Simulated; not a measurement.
Zn-67 NMR of the central transition in ZnB2H8

Cell: a computed structure from the Materials Project (it need not be an observed phase), taken as it stands.

Space group I4_122 (No. 98); a = 6.9028, c = 11.9723 Å.

| site | Wyckoff | site symmetry | x | y | z |
| --- | --- | --- | --- | --- | --- |
| Zn | 4a | 2.22 | 0.0000 | 0.5000 | 0.2500 |
| B | 8f | .2. | 0.7500 | 0.4392 | 0.3750 |
| H7 | 16g | 1 | 0.2494 | 0.4496 | 0.4555 |
| H15 | 16g | 1 | 0.3904 | 0.6629 | 0.3614 |

One atom of each set is listed; the run and its k-mesh use a cell of 22 atoms with edges of 7.72, 7.72, 7.72 Å.

Computed with an electronic-structure code: DFT, PBE, plane waves and PAW, scalar-relativistic, 420 eV cutoff, Γ-centred 6×6×6 k-points, Fermi–Dirac smearing 0.02 eV.

Zn-67 has I = 5/2 and Q = 122.0 mb (Pyykkö 2018); at 14.1 T its Larmor frequency is ν₀ = 37.6 MHz. Only the quadrupole interaction is simulated: positions count from each site's isotropic chemical shift, and shift anisotropy, dipolar and J coupling are left out.

Simulated pattern of one Zn site (static powder, Gaussian broadening 0.8 kHz):

(offset (kHz), height): (-20.53, 0), (-19.51, 2), (-18.49, 25), (-17.46, 34), (-16.44, 36), (-15.42, 37), (-14.39, 38), (-13.37, 40), (-12.35, 42), (-11.32, 44), (-10.30, 46), (-9.28, 49), (-8.26, 52), (-7.23, 56), (-6.21, 61), (-5.19, 67), (-4.16, 78), (-3.14, 100), (-2.12, 96), (-1.09, 84), (-0.07, 84), (0.95, 87), (1.98, 96), (3.00, 88), (4.02, 47), (5.05, 39), (6.07, 35), (7.09, 33), (8.12, 31), (9.14, 22), (10.16, 2), (11.18, 0)

**Question.** Which |C_Q| and η does the pattern imply?

**Answer.** The pattern spans 28.2 kHz before broadening and its centre of gravity is at -3.83 kHz, which fixes P_Q; the places of the horns and steps fix η. That gives P_Q = 4.90 MHz, |C_Q| = 4.51 MHz and η = 0.74. The sign of C_Q can't be read from the pattern.

Cost: the run behind this (22 atoms in its input) needed 54 s on one thread of Arm Neoverse V1. The command was `dft run input.yaml --threads 1 --pin off --max-ram 2560MiB --backend cpu --events-out ev --progress --plain --runs-dir out`. The host was shared, and the program was a development build.
